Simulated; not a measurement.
# Calculated gradients around a point defect for KCl with hydrogen replacing Cl

Defect: hydrogen replacing Cl, neutral cell, 54 atoms; a supercell of KCl (rock salt type, Fm-3m) built from a structure deposited in the COD, with all atoms left at the host's positions.

Space group Fm-3m (No. 225); a = 18.8788 Å.

| site | Wyckoff | site symmetry | x | y | z |
| --- | --- | --- | --- | --- | --- |
| K1 | 32f | .3m | 0.3333 | 0.8333 | 0.8333 |
| K2 | 24e | 4m.m | 0.5000 | 0.0000 | 0.8333 |
| K6 | 48h | m.m2 | 0.8333 | 0.1667 | 0.0000 |
| K27 | 4a | m-3m | 0.0000 | 0.5000 | 0.5000 |
| H | 4b | m-3m | 0.5000 | 0.0000 | 0.0000 |
| Cl29 | 48i | m.m2 | 0.6667 | 0.1667 | 0.0000 |
| Cl32 | 32f | .3m | 0.8333 | 0.1667 | 0.1667 |
| Cl42 | 24e | 4m.m | 0.0000 | 0.5000 | 0.3333 |

One atom of each set is listed; the run and its k-mesh use a cell of 54 atoms with edges of 13.35, 13.35, 13.35 Å.

Level of theory: DFT, PBE, plane waves and PAW, scalar-relativistic, 420 eV cutoff, Γ-centred 2×2×2 k-points, Fermi–Dirac smearing 0.01 eV.

C_Q = eQV_zz/h, which is 24.18 MHz for Q = 1 b and V_zz = 10²¹ V/m²; η = (V_xx − V_yy)/V_zz.

Moments used: Q(2H) = 2.858 mb; Q(39K) = 60.30 mb; Q(35Cl) = -81.12 mb.

Q: List the sites by distance from the defect with their parameters.

A: The run is not spin-polarised.

| site | atoms alike | distance (Å) | V_zz (10²¹ V/m²) | η | C_Q (MHz) |
| --- | --- | --- | --- | --- | --- |
| H | 1 | 0.00 | 0.00 | – | 0 |
| K2 | 6 | 3.15 | 0.30 | 0.00 | 0.436 |
| Cl29 | 12 | 4.45 | -0.010 | 0.71 | 0.019 |
| K1 | 8 | 5.45 | <0.005 | – | ≈0 |
| Cl42 | 6 | 6.29 | 0.013 | 0.00 | -0.025 |
| K6 | 12 | 7.04 | <0.005 | – | ≈0 |
| Cl32 | 8 | 7.71 | <0.005 | – | ≈0 |
| K27 | 1 | 9.44 | 0.00 | – | 0 |

In the pure host every site is cubic and has no gradient, so all of these come from the defect and its images; values under about 0.05 can also be numerical noise.

The impurity has 6 K at 3.15 Å.

The defect repeats with the cell of 54 atoms, so it feels its images. K6, Cl32 and K27 lie about as near to a second image as to the first, so V_zz and η there (zeros too) aren't those beside a lone defect. The neighbours have not yet relaxed around the defect (largest force 0.18 eV/Å), so a real crystal will differ.

Run time: a run of the calculation behind this (54 atoms in its input) took 38 s of wall time on 4 threads of Arm Neoverse V2, with a peak memory of 5.8 GiB. Command: `dft run input.yaml --threads 4 --pin off --max-ram 8192MiB --backend cpu --events-out ev --progress --plain --runs-dir out`. The machine was shared, so the time is rough. The program was a development build.
